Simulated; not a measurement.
Regular-solution view of (In,Al) in the structure of InAs

Computed with an electronic-structure code, DFT PBE, scalar-relativistic, plane waves, PAW. Run with 420 eV cutoff, 6×6×6 k-mesh, Gaussian smearing of 0.10 eV, no spin polarisation.

Starting point, cell and atoms relaxed:

```
In As
1.0
     0.00000    0.00000    7.17290
     0.00000    7.56064    0.00000
    -6.54771   -3.78032    0.00000
In As
6 6
Direct
  0.50049 0.33333 0.33333
  0.50049 0.00000 0.66667
  0.50049 0.66667 0.00000
  0.00049 0.66667 0.66667
  0.00049 0.33333 0.00000
  0.00049 0.00000 0.33333
  0.87501 0.33333 0.33333
  0.87501 0.00000 0.66667
  0.87501 0.66667 0.00000
  0.37501 0.66667 0.66667
  0.37501 0.33333 0.00000
  0.37501 0.00000 0.33333
```

Al takes some of the 6 In sites (atoms counted from 1 above); cell and atoms relax within the symmetry of each ordered start. Mixing energies are taken at zero smearing, per mixed site, over the two end members in this structure (P6_3mc (186); 29.59 and 23.50 Å³/atom), which needn't be the usual structure of either.

The lowest cell of each fraction:

```
x(Al) sites with Al  ΔH (meV/site)
0.167              5            8.5
0.500          1 3 6            9.9
0.667        1 2 4 5            2.7
0.833      1 2 4 5 6            7.6
```

Q: Read these as a regular solution, ΔH = Ω x(1 − x). What Ω does each fraction give, and does one Ω describe them?

A:
```
x(Al) x(1 − x)  Ω (meV) ideal entropy (k_B/site)
0.167    0.1389       62                     0.451
0.500    0.2500       39                     0.693
0.667    0.2222       12                     0.637
0.833    0.1389       55                     0.451
```

A least-squares fit gives Ω = 35 meV. The values spread by 49 meV, so the parabola is a rough summary: ordered cells differ in their arrangement as well as their fraction, and the curve can be lopsided.

Q: What does that say about mixing at finite temperature?

A: Ω > 0 means a miscibility gap at low temperature. With ideal entropy the free energy Ωx(1 − x) + k_BT[x ln x + (1 − x) ln(1 − x)] loses its double well at T_c = Ω/2k_B = 200 K. At 1000 K the spinodal, x(1 − x) = k_BT/2Ω, has no solution, so the solution is stable at all fractions. The end members differ by 7.4 % in mean lattice spacing, so strain energy is a likely large part of Ω. The estimate takes small ordered cells for a random alloy and leaves out vibrations, short-range order, melting and other structures, so it gives a scale, not a phase diagram.

Cost: 7 runs of about 73 core-minutes in all, on Arm Neoverse V1 (shared hosts).